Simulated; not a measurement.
## Sensitivity of the gradients in YF3 to the input

Cell: a Materials Project structure (computed, not necessarily an observed phase).

```cif
data_YF3
_symmetry_space_group_name_H-M 'P-3c1'
_symmetry_Int_Tables_number 165
_cell_length_a 6.7593
_cell_length_b 6.7593
_cell_length_c 6.9443
_cell_angle_alpha 90.000
_cell_angle_beta 90.000
_cell_angle_gamma 120.000
loop_
_atom_site_label
_atom_site_type_symbol
_atom_site_symmetry_multiplicity
_atom_site_Wyckoff_symbol
_atom_site_fract_x
_atom_site_fract_y
_atom_site_fract_z
Y Y 6 f 0.6545 0.0000 0.7500
F7 F 12 g 0.3069 0.9332 0.9211
F19 F 4 d 0.6667 0.3333 0.8180
F23 F 2 a 0.0000 0.0000 0.7500
```

One atom of each set is listed.

Reference run. All values are calculated (DFT, PBE, plane waves and PAW, scalar-relativistic, 420 eV cutoff, Γ-centred 4×4×4 k-points, Fermi–Dirac smearing 0.02 eV), not measured.

(1) The input is changed as follows: `hamiltonian.xc`: pbe → r2scan; `accuracy`: not typed → medium. What happens to V_zz (10²¹ V/m²) and η?

Results:

(1) 

```json
{"site": "Y", "V_zz reference": "-3.23", "η reference": "0.91", "V_zz changed": "-3.34", "η changed": "0.91"}
{"site": "F7", "V_zz reference": "-3.66", "η reference": "0.43", "V_zz changed": "-3.44", "η changed": "0.39"}
{"site": "F19", "V_zz reference": "-5.46", "η reference": "0.00", "V_zz changed": "-5.22", "η changed": "0.00"}
{"site": "F23", "V_zz reference": "-4.11", "η reference": "0.00", "V_zz changed": "-3.69", "η changed": "0.00"}
```

The largest change of V_zz is on F23, from -4.11 to -3.69. In per cent, |V_zz| changes by +3 on Y, -10 to -4 on F (all sites that start above 0.5). The cutoff that the program takes moves with it, from 420 to 500 eV. SCF iterations: 7 and 8.

On the reference run: At this cell the principal stresses reach 5 GPa in size with PBE, which can matter for small gradients. Without spin–orbit coupling (the program notes it for Y) the gradients can shift by some per cent, and by up to a factor of two, as the program warns.

Timing: of two timed runs behind this (inputs of 24 atoms), the shorter took 42 s of wall time and the longer 64 s, on one thread of Intel Xeon Platinum 8488C (Sapphire Rapids). Launch command: `dft run input.yaml --threads 1 --pin off --max-ram 2560MiB --backend cpu --events-out ev --progress --plain --runs-dir out`. The hosts were shared with other jobs. The program was a development build.
